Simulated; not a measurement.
**YS under changes of volume**

One of the cells (20.653 Å³/atom); the others are scaled copies at fixed shape and fractional positions:

```
Y S
1.0
     0.00000    2.74365    2.74365
     2.74365    0.00000    2.74365
     2.74365    2.74365    0.00000
Y S
1 1
Cartesian
  2.7437 2.7437 2.7437
  0.0000 0.0000 0.0000
```

```yaml
Program: an electronic-structure code
Functional: PBE
Potentials_or_basis: all-electron LAPW, scalar-relativistic
Cutoff: 207 eV (chosen from the basis error)
Basis_error_allowed: 0.0005 eV/atom
k_mesh: 8 × 8 × 8
Occupations: fermi-dirac, width 0.05 eV
Spin: no spin polarisation
```

```tsv
volume (Å³/atom)	energy over the lowest point (meV/atom)	pressure (GPa)
19.414	48.74	9.7
19.827	27.26	7.0
20.240	12.41	4.6
20.653	?	?
21.066	0.00	0.4
21.479	1.32	-1.4
21.892	6.99	-3.0
```

Task: What does the run at 20.653 Å³/atom give?

Result: Energy over the lowest point 3.52 meV/atom; pressure 2.4 GPa.

Worked out: A Birch-Murnaghan fit of order 3 (a polynomial in V^(-2/3)) to the other rows has its minimum at 21.15 Å³/atom with B0 = V·E''(V) = 94 GPa and B' = 4.3. It gives 3.52 meV/atom at 20.653 Å³/atom, against the run's 3.52, and -dE/dV = 2.4 GPa, against 2.4.

Energies are extrapolated to zero smearing.

Time and hardware: 6 timed runs behind this (PBE single point; inputs of 2 atoms) took 6.5 to 6.6 s of wall time each (median 6.5 s), on one thread of Arm Neoverse V1. Launch command: `dft run input.yaml --threads 1 --pin off --max-ram 3072MiB --backend cpu --events-out ev --progress --plain --runs-dir out`. The hosts were shared, so the times are rough. The program was a development build.
